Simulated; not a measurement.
Input and command of a plane-wave DFT calculation:

```yaml
crystal:
  lattice:
    - [-3.2385, 3.2385, 2.6205]
    - [3.2385, -3.2385, 2.6205]
    - [3.2385, 3.2385, -2.6205]
  atoms:
    - { symbol: Zr, position: [0.1629, 0.6629, 0.8258] }
    - { symbol: Zr, position: [0.6629, 0.8371, 0.5] }
    - { symbol: Zr, position: [0.8371, 0.3371, 0.1742] }
    - { symbol: Zr, position: [0.3371, 0.1629, 0.5] }
    - { symbol: Ni, position: [0.75, 0.75, 0.0] }
    - { symbol: Ni, position: [0.25, 0.25, 0.0] }
basis:
  ecutwfc: 420
kpoints:
  mp_grid: { grid: [10, 10, 10] }
hamiltonian:
  xc: pbe
scf:
  occupations: { method: gaussian, width: 0.1 }
output:
  forces: true
  stress: true
  eigenvalues: true
relax:
  adjacent_minimum: "off"
  f_tol: 0.01
  max_steps: 80
  cell: { stress_tol: 0.05 }
```

```bash
dft run input.yaml --threads 1 --pin off --max-ram 2560MiB --backend cpu --events-out ev --progress --plain --runs-dir out
```

Processor: Intel(R) Xeon(R) 6975P-C (Granite Rapids), 1 thread, on a host shared with other jobs.

**Question.** Estimate time, memory and problem size.

**Answer.** About 68 s on 1 thread of Intel(R) Xeon(R) 6975P-C (Granite Rapids), on a shared host, peak memory 0.72 GiB. It solves 51 bands at 102 k points (the mesh reduced by the symmetry that the task leaves, which can be less than the crystal's) with about 2145 plane waves (on the last cell), in 30 SCF iterations over 4 ionic steps.
